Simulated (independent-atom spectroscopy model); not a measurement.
Calculated by the mixture rule from the Elam, Ravel and Sieber tables (narrow beam). Densities come from database cells, mostly DFT-relaxed, and some compounds are hypothetical. Photon energy 50 keV.

```
 material  density (g/cm³)  μ/ρ (cm²/g)  narrow-beam half-value layer (mm)  photoabsorption share (%)
    TiPt₃           17.766        6.520                             0.0598                       89.7
InCo₃SnS₂            7.083        6.049                              0.162                       94.4
     VSe₂              5.8        3.251                              0.368                       91.3
     H₃OF            1.684       0.2271                               18.1                       15.5
   La₇Ir₃            8.669        11.58                             0.0691                       95.2
   SrNbO₃            5.686        4.780                              0.255                       93.4
```
